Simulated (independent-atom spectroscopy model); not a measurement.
# AlTlSe₂: microprobe k-ratios

Material: AlTlSe₂, density 6.183 g/cm³ (from a cell in the Crystallography Open Database). k-ratios are calculated against notional pure-element standards by Monte Carlo with 8000 tracks; absorption is included, secondary fluorescence is not, and H to Be give no line.

Beam 20 keV at normal incidence, take-off angle 40°.

```
 line  mass share (%)  k-ratio  k / mass fraction  escaping fraction  mean depth (nm)
Al Kα             6.9   0.0325               0.47               0.31              480
Tl Mα            52.5    0.396               0.75               0.56              460
Se Lα            40.6    0.323               0.80               0.49              480
```

Run: 3.1 s of CPU time on 1 thread of Intel(R) Xeon(R) Processor @ 2.60GHz (shared host), peak memory 0.87 GiB. The time includes the standards where they had not yet been cached.
